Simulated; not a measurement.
# ZrGeTe: input and output

Input file of the program:

```yaml
crystal:
  lattice:
    - [3.869787, 0.0, 0.0]
    - [0.0, 3.869787, 0.0]
    - [0.0, 0.0, 8.68934]
  atoms:
    - { symbol: Zr, position: [0.0, 0.5, 0.244] }
    - { symbol: Zr, position: [0.5, 0.0, 0.756] }
    - { symbol: Te, position: [0.0, 0.5, 0.623] }
    - { symbol: Te, position: [0.5, 0.0, 0.377] }
    - { symbol: Ge, position: [0.0, 0.0, 0.0] }
    - { symbol: Ge, position: [0.5, 0.5, 0.0] }
  symmetry: { tolerance: 0.0003 }
kpoints:
  mp_grid: { grid: [7, 7, 3], shift: [0, 0, 0] }
  band_path:
    path:
      - [0.0, 0.0, 0.0]
      - [0.0, 0.5, 0.0]
      - [0.5, 0.5, 0.0]
      - [0.0, 0.0, 0.0]
      - [0.0, 0.0, 0.5]
      - [0.0, 0.5, 0.5]
      - [0.5, 0.5, 0.5]
      - [0.0, 0.0, 0.5]
      - [0.0, 0.5, 0.0]
      - [0.0, 0.5, 0.5]
      - [0.5, 0.5, 0.0]
    npoints: 6
magnetization:
  noncollinear: true
  spin_orbit: true
scf:
  occupations: { method: fermi_dirac, width: 0.0282 }
  lower_state_search: "off"
  max_iter: 200
hamiltonian:
  pseudopotentials: { kind: paw_fr }
  xc: pbesol
basis:
  ecutwfc: 420
  fft_grid_basis: typed
output:
  forces: true
  stress: true
  eigenvalues: true
  bader: true
  populations: true
  elf: true
  write_potential: true
  volumetric_format: npy
  dos:
    e_range: [-12, 8]
    de: 0.05
    projected: { site_lists: { Ge: [Ge], Te: [Te], Zr: [Zr] } }
    method: { smearing: { sigma: 0.1, scheme: gaussian } }
checkpoint:
  read: saved_state
```

The saved state is an earlier solution for the same cell, perhaps on another mesh. The state carries no moments; the state need not be the lowest.

Output (shortened):

```
Pseudopotentials: kind: paw_fr
Pseudopotential: Zr, paw_fr, valence charge 12, recommended cutoff 420 eV (normal), Zr.paw#standard-fr
Pseudopotential: Te, paw_fr, valence charge 16, recommended cutoff 420 eV (normal), Te.paw#standard-fr
Pseudopotential: Ge, paw_fr, valence charge 14, recommended cutoff 420 eV (normal), Ge.paw#standard-fr
Functional definition: PBEsol
  exchange = pbesol_x
  correlation = pbesol_c
Crystal: 6 atoms, lattice volume = 130.125 Å³
Basis set: ecut = 420 eV, 2597 PW (Γ), exchange–correlation on 54×54×120 points (8 copies of the dense FFT grid, shifted against one another)
Bands: 102, of which v1, the nominal top of the filled ones, is band 84 counted from 1 (83 counted from 0)
Symmetry: 16 space group operations + 16 with time reversal
Magnetic group: BNS 129.412 (UNI 1072), of the structure as read, at distance tolerance 1.5e-3 Å
k-points: 20 of 147
Initial density: read from a saved state, or passed on in memory by an earlier SCF of this step, an earlier step, the calling program or the single point that the run made first
Functional: x = pbesol(κ = 0.804, μ = 0.1235), c = pbesol(β = 0.046)
SCF iter   1: F=—  Δρ=2.30e-3  dr2=9.30e-3  dr2_m=0.00e0 (ungated)  |M|=0.00e0 ∫|m|=0.00e0 μB
SCF iter   2: F=—  Δρ=1.65e-3  dr2=5.72e-3  dr2_m=0.00e0 (ungated)  |M|=0.00e0 ∫|m|=0.00e0 μB
SCF iter   3: F=—  Δρ=3.87e-4  dr2=9.94e-4  dr2_m=0.00e0 (ungated)  |M|=0.00e0 ∫|m|=0.00e0 μB
SCF iter   4: F=—  Δρ=2.72e-4  dr2=5.21e-5  dr2_m=0.00e0 (ungated)  |M|=0.00e0 ∫|m|=0.00e0 μB
SCF iter   5: F=—  Δρ=4.33e-5  dr2=4.89e-6  dr2_m=0.00e0 (ungated)  |M|=0.00e0 ∫|m|=0.00e0 μB
SCF iter   6: F=—  Δρ=1.22e-5  dr2=5.02e-7  dr2_m=0.00e0 (ungated)  |M|=0.00e0 ∫|m|=0.00e0 μB
SCF iter   7: F=-30579.6632 eV  Δρ=3.71e-6  dr2=5.15e-8  dr2_m=0.00e0 (ungated)  |M|=0.00e0 ∫|m|=0.00e0 μB
Magnetization: |M| = 0.0000 μB,  M = (+0.0000, +0.0000, +0.0000) μB
Absolute magnetization: 0.0000 μB (∫|m|)
  site 0: m = (+0.0000, +0.0000, +0.0000) μB, |m| = 0.0000 μB  (R = 1.18 Å)
  site 1: m = (+0.0000, +0.0000, +0.0000) μB, |m| = 0.0000 μB  (R = 1.18 Å)
  site 2: m = (+0.0000, +0.0000, +0.0000) μB, |m| = 0.0000 μB  (R = 1.23 Å)
  site 3: m = (+0.0000, +0.0000, +0.0000) μB, |m| = 0.0000 μB  (R = 1.23 Å)
  site 4: m = (+0.0000, +0.0000, +0.0000) μB, |m| = 0.0000 μB  (R = 1.13 Å)
  site 5: m = (+0.0000, +0.0000, +0.0000) μB, |m| = 0.0000 μB  (R = 1.13 Å)
Free energy (F): -30579.6632 eV
Harris-Foulkes:  -30579.6632 eV  (|F-HF|=3.20e-8)
Internal energy: -30579.6578 eV  (E = F + TS)
E sigma→0 (E₀):  -30579.6605 eV
Entropy (-TS):   -0.0054 eV (-0.892 meV/atom)
Fermi energy:    13.4512 eV
--- Forces (eV/Å), atoms counted from 1 ---
  atom   1  Zr     0.0000     0.0000     0.2718
  atom   2  Zr     0.0000     0.0000    -0.2718
  atom   3  Te     0.0000     0.0000     0.0455
  atom   4  Te     0.0000     0.0000    -0.0455
  atom   5  Ge     0.0000     0.0000     0.0000
  atom   6  Ge     0.0000     0.0000     0.0000
--- Stress (GPa, compression-positive) ---
       -2.7921       0.0000       0.0000
        0.0000      -2.7921       0.0000
        0.0000       0.0000      -1.9839
  P = ⅓ Tr σ = -2.5227 GPa (-25.227 kbar)
--- Löwdin populations: 6 sites ---
  site symbol       q [e]
     0     Zr     11.6893
     1     Zr     11.6893
     2     Te     15.9999
     3     Te     15.9999
     4     Ge     14.1834
     5     Ge     14.1834
  spilling = 0.0030 (of n_electrons = 84.0000)
--- Bader charges: 6 sites ---
  site symbol  charge [e]  shift [e]  m_x [muB]  m_y [muB]  m_z [muB]
     0     Zr      1.4125     0.0000     0.0000     0.0000     0.0000
     1     Zr      1.4125     0.0000     0.0000     0.0000     0.0000
     2     Te     -0.8323     0.0000     0.0000     0.0000     0.0000
     3     Te     -0.8323     0.0000     0.0000     0.0000     0.0000
     4     Ge     -0.5802     0.0000     0.0000     0.0000     0.0000
     5     Ge     -0.5802     0.0000     0.0000     0.0000     0.0000
```

Absolute energies hang on the potentials; compare differences alone.

Origin: a database entry at a rescaled volume.

The run behind this (6 atoms in its input) took 2.4 min of wall time on 2 threads (processor not recorded). The program was a development build.
